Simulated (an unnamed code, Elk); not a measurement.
# MnB$_{2}$: computed DOS

```cif
data_structure
_symmetry_space_group_name_H-M 'P6/mmm'
_symmetry_Int_Tables_number 191
_cell_length_a 3.0050
_cell_length_b 3.0050
_cell_length_c 3.0380
_cell_angle_alpha 90.000
_cell_angle_beta 90.000
_cell_angle_gamma 120.000
_cell_volume 23.76
loop_
_atom_site_label
_atom_site_type_symbol
_atom_site_symmetry_multiplicity
_atom_site_Wyckoff_symbol
_atom_site_fract_x
_atom_site_fract_y
_atom_site_fract_z
_atom_site_occupancy
Mn1 Mn 1 a 0.00000 0.00000 0.00000 1
B1 B 2 d 0.33333 0.66667 0.50000 1
```

The runs use the primitive cell with vectors (3.005, 0.000, 0.000), (-1.503, 2.602, 0.000), (0.000, 0.000, 3.038) Å, to which the k mesh refers.

The cell comes from COD entry 1510756, which wasn't checked; take it as a given geometry.

Runs of this kind can end on a higher state of the open shell or of the magnetic order, so this needn't be the ground state of the method.

Computed with DFT, PBE, all-electron APW+lo, Dirac cores, scalar-relativistic bands in Elk 11.2.3 with local patches.

Settings: a Γ-centred 11×11×9 k mesh, Fermi–Dirac smearing of 0.0272 eV, R·Kmax = 8 on the mean sphere radius, lmax = 10, spin-polarised from start moments Mn1 up, ending with a cell moment of 1.90 μB; the unnamed code's LAPW agrees with Elk's plain run of this crystal in finding no gap and within 0.2 μB a magnetic atom in the moment (where the two part, Elk's levels and gaps are left out).

States per eV and cell, averaged over 0.4 eV, from -5.9 to 3.9 eV, with energies (bin centres) from the Fermi level; empty bins are left out. The partial columns, the largest 3 alone, are parts inside the muffin-tin spheres by angular momentum, or the part between the spheres (interstitial), summed over atoms of an element and both spins.

```json
{"E (eV)": "-5.8", "spin-up": "0.60", "spin-down": "0.52", "Mn d": "0.18", "interstitial": "0.57", "B p": "0.28"}
{"E (eV)": "-5.4", "spin-up": "0.72", "spin-down": "0.57", "Mn d": "0.24", "interstitial": "0.64", "B p": "0.32"}
{"E (eV)": "-5.0", "spin-up": "0.81", "spin-down": "0.67", "Mn d": "0.31", "interstitial": "0.73", "B p": "0.36"}
{"E (eV)": "-4.7", "spin-up": "0.96", "spin-down": "0.72", "Mn d": "0.42", "interstitial": "0.81", "B p": "0.38"}
{"E (eV)": "-4.3", "spin-up": "1.22", "spin-down": "0.69", "Mn d": "0.63", "interstitial": "0.84", "B p": "0.38"}
{"E (eV)": "-3.9", "spin-up": "1.03", "spin-down": "0.78", "Mn d": "0.72", "interstitial": "0.73", "B p": "0.31"}
{"E (eV)": "-3.5", "spin-up": "0.73", "spin-down": "0.85", "Mn d": "0.71", "interstitial": "0.59", "B p": "0.24"}
{"E (eV)": "-3.1", "spin-up": "0.65", "spin-down": "0.60", "Mn d": "0.64", "interstitial": "0.42", "B p": "0.16"}
{"E (eV)": "-2.7", "spin-up": "0.36", "spin-down": "0.44", "Mn d": "0.44", "interstitial": "0.26", "B p": "0.08"}
{"E (eV)": "-2.3", "spin-up": "0.32", "spin-down": "0.49", "Mn d": "0.51", "interstitial": "0.23", "B p": "0.05"}
{"E (eV)": "-2.0", "spin-up": "0.80", "spin-down": "0.54", "Mn d": "0.96", "interstitial": "0.30", "B p": "0.06"}
{"E (eV)": "-1.6", "spin-up": "1.56", "spin-down": "0.43", "Mn d": "1.58", "interstitial": "0.32", "B p": "0.07"}
{"E (eV)": "-1.2", "spin-up": "1.68", "spin-down": "0.23", "Mn d": "1.55", "interstitial": "0.25", "B p": "0.07"}
{"E (eV)": "-0.8", "spin-up": "1.17", "spin-down": "0.35", "Mn d": "1.18", "interstitial": "0.22", "B p": "0.08"}
{"E (eV)": "-0.4", "spin-up": "0.57", "spin-down": "0.68", "Mn d": "0.92", "interstitial": "0.22", "B p": "0.09"}
{"E (eV)": "0.0", "spin-up": "0.60", "spin-down": "0.58", "Mn d": "0.82", "interstitial": "0.21", "B p": "0.12"}
{"E (eV)": "0.4", "spin-up": "0.87", "spin-down": "0.70", "Mn d": "1.05", "interstitial": "0.28", "B p": "0.18"}
{"E (eV)": "0.7", "spin-up": "0.82", "spin-down": "1.56", "Mn d": "1.72", "interstitial": "0.38", "B p": "0.21"}
{"E (eV)": "1.1", "spin-up": "0.71", "spin-down": "2.24", "Mn d": "2.26", "interstitial": "0.40", "B p": "0.20"}
{"E (eV)": "1.5", "spin-up": "0.49", "spin-down": "1.46", "Mn d": "1.40", "interstitial": "0.29", "B p": "0.18"}
{"E (eV)": "1.9", "spin-up": "0.27", "spin-down": "0.91", "Mn d": "0.76", "interstitial": "0.21", "B p": "0.14"}
{"E (eV)": "2.3", "spin-up": "0.31", "spin-down": "0.73", "Mn d": "0.65", "interstitial": "0.20", "B p": "0.12"}
{"E (eV)": "2.7", "spin-up": "0.31", "spin-down": "0.50", "Mn d": "0.44", "interstitial": "0.19", "B p": "0.10"}
{"E (eV)": "3.1", "spin-up": "0.29", "spin-down": "0.30", "Mn d": "0.25", "interstitial": "0.19", "B p": "0.10"}
{"E (eV)": "3.4", "spin-up": "0.27", "spin-down": "0.38", "Mn d": "0.26", "interstitial": "0.21", "B p": "0.12"}
{"E (eV)": "3.8", "spin-up": "0.24", "spin-down": "0.37", "Mn d": "0.24", "interstitial": "0.20", "B p": "0.12"}
```

Q: Which of the resolved shells contributes most within 0.3 eV of the Fermi level?

A: Mn d, with 68 % of all states there; B p follows with 11 %.

Q: Where is the centre of the filled Mn d states between -15 eV and the top of the filled states?

A: -2.62 eV from the Fermi level.

Wall-clock with 3 atoms in the input: unnamed code, 71 s on one thread of Arm Neoverse V2. Time covers all that its run computed. Some hosts were shared, so the times are rough. The unnamed code was a development build.
